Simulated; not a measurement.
**CoO: elastic runs at many settings, some unsound**

Theory: DFT PBE+U, scalar-relativistic, plane waves, PAW. Cutoff 420 eV, 12×12×12 k-points (Γ-centred), Gaussian smearing of 0.02 eV. U_eff = 3.32 eV on Co d. Collinear spin, site moments 2.6, 0.2 μB.

Relaxed structure:
```yaml
crystal:
  lattice:
    - [1.53691, 0.88734, 2.47343]
    - [-1.53691, 0.88734, 2.47343]
    - [0.00000, -1.77468, 2.47343]
  atoms:
    - { symbol: Co, position: [0.00000, 0.00000, 0.00000] }
    - { symbol: O, position: [0.50000, 0.50000, 0.50000] }
```

The magnetic state is the one reached from the starting moments and may not be the lowest.

At these settings the run gives the elastic coefficients (GPa; two-point stencil, strain 0.002 and ions relaxed unless stated):
```json
{"setting": "reference run", "C11": "254.6", "C12": "130.2", "C44": "71.2", "C33": "260.7", "C13": "123.5", "C66": "62.2"}
```

Q: One thing at a time is changed: cutoff 200 eV; k mesh 5×5×5; collinear spin with fixed occupations; strain amplitude 0.001; strain amplitude 0.02. Some runs at doubtful settings were capped at 50 to 100 SCF iterations. What does each run give?

A:
| setting | C11 | C12 | C44 | C33 | C13 | C66 |
| --- | --- | --- | --- | --- | --- | --- |
| cutoff 200 eV | 686.5 | 364.3 | 58.8 | -286.1 | 270.0 | 161.1 |
| k mesh 5×5×5 | 256.4 | 130.8 | 71.4 | 262.0 | 123.5 | 62.8 |
| collinear spin with fixed occupations | input refused | – | – | – | – | – |
| strain amplitude 0.001 | 254.8 | 130.2 | 71.1 | 261.1 | 123.5 | 62.3 |
| strain amplitude 0.02 | 255.2 | 130.2 | 71.1 | 260.6 | 123.6 | 62.5 |
The reference run stands for the crystal at ordinary settings. Unsound on purpose: collinear spin with fixed occupations. Below the recommended cutoff: cutoff 200 eV.

Cost: 6 runs of about 35 core-minutes in all, on Intel Xeon Processor @ 2.50GHz (Skylake/Cascade Lake) (shared hosts).